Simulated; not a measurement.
## HfS2: the effect of functional

The system is HfS2.

```
CELL_PARAMETERS angstrom
3.71105 0.00000 0.00000
-1.85552 3.21386 0.00000
0.00000 0.00000 6.17433
ATOMIC_POSITIONS crystal
Hf 0.00000 0.00000 0.00000
S 0.33333 0.66667 0.23605
S 0.66667 0.33333 0.76395
```

The cell is a database's computed one.

The cell isn't the ideal one: volume scaled by 1.06.

Alike in all runs:

| Quantity | Value |
| --- | --- |
| Program | unnamed code |
| Task | single point |
| Potentials or basis | all-electron LAPW, scalar-relativistic |
| Basis error allowed | 0.002 eV/atom |
| k mesh | 8 × 8 × 5 |
| Occupations | fermi-dirac, width 0.05 eV |
| Spin | no spin polarisation |

```csv
functional,cutoff,gap on the mesh (eV),pressure (GPa),largest force (eV/Å)
LDA,224 eV (chosen from the basis error),1.10,-8.3,0.84
PBEsol,223 eV (chosen from the basis error),1.17,-6.1,0.66
r2SCAN,223 eV (chosen from the basis error),?,?,?
```

Task: What does the run with functional r2SCAN give?

Result: gap on the mesh 1.58 eV; pressure -4.5 GPa; largest force 0.61 eV/Å.

Caveats: spin-orbit coupling is left out, which moves the levels of the heavy elements; an odd mesh through Γ misses points on the zone boundary, where band edges often lie; this functional lacks dispersion, which binds the layers, so the pressure and a relaxed spacing across them are unreliable (some runs).

Runs at the PBE level aren't shown here.

Wall-clock times with 3 atoms in the input: LDA single point, 3.5 s; PBEsol single point, 3.8 s; r2SCAN single point, 4.7 s. They ran on 2 threads of AMD EPYC 9R45 (Zen 5). Launch command: `dft run input.yaml --threads 2 --pin off --max-ram 6144MiB --backend cpu --events-out ev --progress --plain --runs-dir out`. This isn't a like-for-like benchmark. The hosts were shared, and the program was a development build.
